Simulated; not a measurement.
Two inputs for K2BaCuN6O12

Cell: a COD entry.

```cif
data_K2BaCuN6O12
_symmetry_space_group_name_H-M 'Fmmm'
_symmetry_Int_Tables_number 69
_cell_length_a 10.6850
_cell_length_b 10.7280
_cell_length_c 11.2190
_cell_angle_alpha 90.000
_cell_angle_beta 90.000
_cell_angle_gamma 90.000
loop_
_atom_site_label
_atom_site_type_symbol
_atom_site_symmetry_multiplicity
_atom_site_Wyckoff_symbol
_atom_site_fract_x
_atom_site_fract_y
_atom_site_fract_z
K K 8 f 0.7500 0.7500 0.7500
Ba Ba 4 b 0.5000 0.5000 0.5000
Cu Cu 4 a 0.0000 0.0000 0.0000
N5 N 8 g 0.8092 0.5000 0.5000
N7 N 8 i 0.5000 0.5000 0.2060
N9 N 8 h 0.5000 0.1909 0.5000
O11 O 16 n 0.7495 0.5000 0.5940
O15 O 16 m 0.5000 0.5977 0.2643
O19 O 16 o 0.4018 0.2505 0.5000
```

One atom of each set is listed; the run and its k-mesh use a cell of 22 atoms with edges of 7.76, 7.75, 7.57 Å.

Reference run. Method: Kohn–Sham DFT, PBE, plane waves and PAW, scalar-relativistic, collinear spin, 420 eV cutoff, Γ-centred 4×4×4 k-points, Fermi–Dirac smearing 0.02 eV. Start moments as typed (μB): 1 on each Cu, none on the rest.

**Question.** The input is changed as follows: `total_charge`: not typed → 1. What happens to V_zz (10²¹ V/m²) and η?

**Answer.** 

| site | V_zz reference | η reference | V_zz changed | η changed |
| --- | --- | --- | --- | --- |
| K | -0.45 | 0.59 | -0.29 | 0.51 |
| Ba | -4.33 | 0.22 | -0.95 | 0.42 |
| Cu | -13.62 | 0.00 | -1.69 | 0.25 |
| N5 | -8.98 | 0.24 | -7.84 | 0.23 |
| N7 | -10.87 | 0.29 | -8.78 | 0.28 |
| N9 | -8.75 | 0.23 | -7.62 | 0.24 |
| O11 | -19.05 | 0.59 | -18.73 | 0.63 |
| O15 | -18.86 | 0.52 | -18.30 | 0.63 |
| O19 | -19.14 | 0.57 | -18.96 | 0.60 |

The largest change of V_zz is on Cu, from -13.62 to -1.69. In per cent, |V_zz| changes by -78 on Ba, -88 on Cu, -19 to -13 on N, -3 to -1 on O (all sites that start above 2). Where |V_zz| stays above 0.1, η moves most on Cu, from 0.00 to 0.25. The changed cell holds a charge of +1 on a uniform background, so it isn't the neutral crystal. The gap no longer holds the Fermi energy in the changed run, so its gradients also hang on the k-mesh and the smearing. The absolute magnetisation of the cell goes from 1.1 to 1.7 μB. SCF iterations: 14 and 25.

On the reference run: The calculated pressure of 6 GPa (PBE) comes largely from the unrelaxed atoms: it is 1.5 GPa once they are relaxed in the same cell. The largest force is 1.9 eV/Å, so the atoms aren't at the calculated equilibrium and relaxing them would move these values. Without spin–orbit coupling (the program notes it for Ba) the gradients can shift by some per cent, and by up to a factor of two, as the program warns. With a gap of 0.2 eV on this mesh, small gradients can still move by 0.1 × 10²¹ V/m² or more as the k-mesh gets denser. All moments are parallel here, as the start or the cell imposes; many such compounds order antiparallel, where fields and spin densities carried over to other atoms largely cancel. The magnetic order is the one that the run reached from its start moments, not necessarily the measured one.

Time and hardware: 3 timed runs behind this (inputs of 22 atoms) took 44 to 90 s of wall time each, on 4 threads of Arm Neoverse V1. Launch command: `dft run input.yaml --threads 4 --pin off --max-ram 8192MiB --backend cpu --events-out ev --progress --plain --runs-dir out`. The hosts were shared with other jobs. The program was a development build.
